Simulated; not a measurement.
Na2Te under changes of volume

One of the cells (32.605 Å³/atom); the others are scaled copies at fixed shape and fractional positions:

```
CELL_PARAMETERS angstrom
0.00000 3.65700 3.65700
3.65700 0.00000 3.65700
3.65700 3.65700 0.00000
ATOMIC_POSITIONS crystal
Te 0.00000 0.00000 0.00000
Na 0.75000 0.75000 0.75000
Na 0.25000 0.25000 0.25000
```

| Item | Value |
| --- | --- |
| Program | unnamed code |
| Functional | PBE |
| Potentials or basis | built-in PAW |
| Cutoff | 420 eV (not typed: the program's choice for these potentials) |
| k mesh | 6 × 6 × 6 |
| Occupations | fermi-dirac, width 0.05 eV |
| Spin | no spin polarisation |

```csv
volume (Å³/atom),energy over the lowest point (meV/atom),pressure (GPa),gap on the mesh (eV)
30.649,?,?,?
31.301,4.60,1.0,2.16
31.953,1.40,0.6,2.10
32.605,0.00,0.1,2.05
33.257,0.20,-0.2,2.00
33.909,1.85,-0.6,1.95
34.561,4.80,-0.9,1.90
```

Problem. What does the run at 30.649 Å³/atom give?

Solution. Energy over the lowest point 9.77 meV/atom; pressure 1.5 GPa; gap on the mesh 2.22 eV.

Worked out: A Birch-Murnaghan fit of order 3 (a polynomial in V^(-2/3)) to the other rows has its minimum at 32.84 Å³/atom with B0 = V·E''(V) = 19.1 GPa and B' = 4.4. It gives 9.79 meV/atom at 30.649 Å³/atom, against the run's 9.77, and -dE/dV = 1.5 GPa, against 1.5. A straight line through the other rows of the gap, of slope -2.6 eV per unit of ln V (its deformation potential), extrapolates to 2.21 eV, against the run's 2.22.

Energies are extrapolated to zero smearing.

Caveats: spin-orbit coupling is left out, which moves the levels of the heavy elements.

Timing: 7 timed runs behind this (PBE single point; inputs of 3 atoms) took 1.1 to 2 s of wall time each (median 1.1 s), on 2 threads of Arm Neoverse V1. Launch command: `dft run input.yaml --threads 2 --pin off --max-ram 5120MiB --backend cpu --events-out ev --progress --plain --runs-dir out`. The hosts were shared, and the program was a development build.
